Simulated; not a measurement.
Write a Python script for the program, Python API that makes a formation energy from the elements of Sr3BiN and its elements. Use (first run): PBEsol, PAW, cutoff 435 eV, 5×5×5 k-points, Fermi-Dirac smearing of 0.05 eV.

`sr3bin_formation.py`
```python
'''Heat of formation of Sr3BiN at zero temperature, after relaxing cells and atoms.'''

from collections import Counter

import dft as az
from ase import Atoms
import numpy as np

GASES = {'N2'}


def compute(name, crystal):
    calc = (
        crystal.calculation()
        .basis(16 * az.Ha)
        .functional('pbesol')
        .kpoints(spacing=0.3)
        .occupations('fermi_dirac', width=0.05)
        .stress()
    )
    if name in GASES:
        return calc.kpoints(1, 1, 1).relax(force_tolerance=0.01).run(threads=1, backend='cpu')
    calc = calc.relax(force_tolerance=0.01, cell=True)
    return calc.run(threads=1, backend='cpu')


def counts(outcome):
    return Counter(site.symbol for site in outcome.lattice.sites)

def formation_energy(outcome, mu):
    n = counts(outcome)
    return (outcome.report['energy_sigma0_ev'] - sum(k * mu[element] for element, k in n.items())) / sum(n.values())


def volume_per_atom(outcome):
    return abs(np.linalg.det(outcome.lattice.cell_ang)) / len(outcome.lattice.sites)

phases = {}
sr3bin = (
    az.Lattice.of((5.23493993, 0.0, 0.0), (0.0, 5.23493993, 0.0), (0.0, 0.0, 5.23493993))
    .atom('Sr', (0.5, 0.5, 0.0))
    .atom('Sr', (0.0, 0.5, 0.5))
    .atom('Sr', (0.5, 0.0, 0.5))
    .atom('Bi', (0.0, 0.0, 0.0))
    .atom('N', (0.5, 0.5, 0.5))
)
phases['Sr3BiN'] = sr3bin
sr = (
    az.Lattice.of((0.0, 3.04235, 3.04235), (3.04235, 0.0, 3.04235), (3.04235, 3.04235, 0.0))
    .atom('Sr', (0.0, 0.0, 0.0))
)
phases['Sr'] = sr
bi = (
    az.Lattice.of((2.2675, 1.30914174, 3.938), (-2.2675, 1.30914174, 3.938), (0.0, -2.61828347, 3.938))
    .atom('Bi', (0.234, 0.234, 0.234))
    .atom('Bi', (0.766, 0.766, 0.766))
)
phases['Bi'] = bi
atoms = Atoms(
    ['N', 'N'],
    scaled_positions=[
        (0.5, 0.5, 0.4445),
        (0.5, 0.5, 0.5555),
    ],
    cell=[
        (9.0, 0.0, 0.0),
        (0.0, 9.5, 0.0),
        (0.0, 0.0, 10.0),
    ],
    pbc=True,
)
n2 = az.Crystal.from_ase(atoms)
phases['N2'] = n2

done = {name: compute(name, crystal) for name, crystal in phases.items()}

# energy of one atom in its reference phase
references = {'Sr': 'Sr', 'Bi': 'Bi', 'N': 'N2'}
mu = {element: done[name].report['energy_sigma0_ev'] / len(done[name].lattice.sites) for element, name in references.items()}

target = done['Sr3BiN']
heat = formation_energy(target, mu)
n = counts(target)
print('cell content:', dict(n), ' volume', round(volume_per_atom(target), 3), 'A^3/atom')
print('formation energy', round(heat, 4), 'eV/atom,', round(heat * sum(n.values()), 4), 'eV per cell')
print('bound against the elements' if heat < 0 else 'unbound against the elements')
# no correction for the overbinding of the gas molecule is applied
```

Running `python sr3bin_formation.py` prints:
```text
DeckWarning: output.stress: scf.convergence.dr2_threshold = 1e-7 eV (the SCF's general default) is looser than the 2e-10 eV advised for a printed stress (1e-10 eV for each atom of the cell: 2). What an SCF threshold leaves in a stress goes as its square root, and in the free energy as the threshold itself, and one [...]
cell content: {<Element.SR: 'Sr'>: 3, <Element.BI: 'Bi'>: 1, <Element.N: 'N'>: 1}  volume 27.662 A^3/atom
formation energy -0.9622 eV/atom, -4.8108 eV per cell
bound against the elements
```
(Warnings from the package without file and line, shortened.)

Caveats:
- For the metals among these phases the mesh is modest: differences between phases can be off by up to 40 meV an atom.
- Spin-orbit coupling, which matters for elements this heavy, is left out.
- The cells come from databases of deposited and of computed structures, and not all need be stable phases.
- The compound is the structure given, not necessarily its lowest; energies are at zero temperature, with no correction for gases. A semilocal functional's error on such energies is often 0.05 to 0.1 eV an atom, and 0.1 to 0.3 eV against gases such as O2 or F2.
- Wall time of the script: 26 s on 1 thread of Arm Neoverse V2, with other jobs on the host, peak memory 0.69 GiB.

(Lines on the test bed's own set-up are left out of the output.)
